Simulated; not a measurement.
**Energy ranking of TiZn structures**

Computed with an electronic-structure code, DFT PBE, scalar-relativistic, plane waves, PAW. All cells share a 420 eV cutoff and Γ-centred k meshes spaced at most 0.3 Å⁻¹ (0.19 for metals, 2π included).

These are static lattice energies at zero pressure. Larger cells and other orderings weren't all tried, so the list isn't exhaustive. For metals, differences of a few meV/atom aren't resolved. No run is spin-polarised.

```json
{"#": "1", "started from": "database cell", "space group": "Pm-3m (No. 221)", "atoms": "2", "V (Å³/atom)": "15.6", "ΔE (meV/atom)": "0", "gap on mesh (eV)": "0.00"}
{"#": "2", "started from": "CuPt (L1_1) type", "space group": "R-3m (No. 166)", "atoms": "2", "V (Å³/atom)": "16.0", "ΔE (meV/atom)": "151", "gap on mesh (eV)": "0.00"}
{"#": "3", "started from": "GeS type, changed", "space group": "Cmcm (No. 63)", "atoms": "4", "V (Å³/atom)": "16.6", "ΔE (meV/atom)": "199", "gap on mesh (eV)": "0.00"}
```

The lowest structure: Space group Pm-3m (No. 221), cubic, a = 3.145 Å. Ti is coordinated by 8 Zn at 2.72 Å and 6 Ti at 3.15 Å; Zn has 8 Ti at 2.72 Å and 6 Zn at 3.15 Å. Its energy against the elements is -0.19 eV/atom. Formation energies are uncorrected and refer to the lowest elemental structures computed at the same level.

Space group Pm-3m (No. 221). a = 3.145 Å, b = 3.145 Å, c = 3.145 Å, α = 90.00°, β = 90.00°, γ = 90.00°
```
atom  site  symmetry       x       y       z
  Ti    1b      m-3m  0.5000  0.5000  0.5000
  Zn    1a      m-3m  0.0000  0.0000  0.0000
```

The second: Space group R-3m (No. 166), trigonal, a = 2.805 Å, c = 14.125 Å. Ti is coordinated by 6 Ti at 2.80 Å and 6 Zn at 2.86 Å; Zn has 6 Zn at 2.80 Å and 6 Ti at 2.86 Å.

Time and hardware: 9 of the runs behind this (inputs of 2 to 4 atoms) needed 5.6 s to 3.6 min of wall time each (median 27 s), on 1 to 4 threads of various Arm Neoverse and Intel Xeon processors (where recorded). Launch command of the longest: `dft run input.yaml --threads 1 --pin off --max-ram 2560MiB --backend cpu --events-out ev --progress --plain --runs-dir out`. Some hosts were shared with other jobs. The program was a development build.
